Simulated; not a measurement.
# GaFe3 (Pm-3m)

Computed with DFT PBE, scalar-relativistic, plane waves, PAW.

Settings: cutoff 420 eV, Γ-centred mesh 12×12×12 on the computed 4-atom cell, Gaussian smearing of 0.10 eV; collinear spin from starting moments -0.12 2.64 2.64 2.64 μB.

The structure is relaxed at this level of theory with its symmetry kept. Whether it is the stable form of this composition wasn't checked.

```cif
data_structure
_symmetry_space_group_name_H-M 'P 1'
_symmetry_Int_Tables_number 1
_cell_length_a 3.6556
_cell_length_b 3.6556
_cell_length_c 3.6556
_cell_angle_alpha 90.000
_cell_angle_beta 90.000
_cell_angle_gamma 90.000
_cell_volume 48.85
loop_
_atom_site_label
_atom_site_type_symbol
_atom_site_fract_x
_atom_site_fract_y
_atom_site_fract_z
_atom_site_occupancy
Ga1 Ga 0.00000 0.00000 0.00000 1
Fe1 Fe 0.00000 0.50000 0.50000 1
Fe2 Fe 0.50000 0.00000 0.50000 1
Fe3 Fe 0.50000 0.50000 0.00000 1
```

```json
{
 "Space group": "Pm-3m (No. 221)",
 "Volume per atom": "12.21 Å³",
 "Formation energy from the elements' standard states (uncorrected)": "-0.126 eV/atom",
 "Kohn–Sham band gap": "none (metal)",
 "Density of states at the Fermi level": "1.51 states/eV per cell",
 "Löwdin character within 0.5 eV of the Fermi level": "Fe 3d 85 %, unprojected 4 %",
 "Bulk modulus": "170 GPa",
 "Its pressure derivative": "3.9",
 "Bader charges (e)": "Ga (1 in the cell) -0.03, Fe (3 in the cell) 0.01",
 "Total moment": "6.98 μB per cell",
 "Site moments (μB; atoms counted from 1 over the whole cell)": "Ga (atom 1) -0.11, Fe (atom 2) 2.40, Fe (atom 3) 2.40, Fe (atom 4) 2.40"
}
```

Only this magnetic start was tried.

Run times: 11 of the runs behind this took 18 s to 2.3 min of wall time each (median 28 s), on one thread of Arm Neoverse V1 or Arm Neoverse V2 (where recorded). Of these: PBE single point (7 runs), 23 to 34 s each; PBE cell relaxation, 2.3 min. The times give a sense of scale, and aren't a controlled comparison. Some hosts were shared with other jobs. The program was a development build.
